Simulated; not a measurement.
## Pb, fcc: geometry optimisation

Computed with an electronic-structure code, DFT, PBE, plane waves (420 eV) with PAW, scalar-relativistic.

k-point mesh 11×11×11, Fermi-Dirac smearing 0.1 eV, no spin polarisation. Cell and atoms relax.

Starting structure:

```
Pb
1.0
     0.00000    2.47525    2.47525
     2.47525    0.00000    2.47525
     2.47525    2.47525    0.00000
Pb
1
Direct
  0.00000 0.00000 0.00000
```

Question: The pressure at the start is 2.3 GPa. By how much does the volume change?

Answer: From 30.33 to 31.91 Å³ per atom, 5.2 %. The final cell has a = 5.035 Å.

Question: How much energy does the relaxation gain?

Answer: 10.6 meV per atom.

Path of the relaxation (the plane waves are chosen anew near the end, which can shift the energy a little):

```
step  E − E(final) (meV/atom)  V (Å³/atom)  P (GPa)  max force (eV/Å)
   0                    10.59       30.331     2.25             0.000
   1                     0.22       31.914     0.00             0.000
   2                     0.00       31.914     0.00             0.000
```

The PBE relaxation behind this took 9.6 s of wall time on one thread (processor not recorded). The program was a development build.
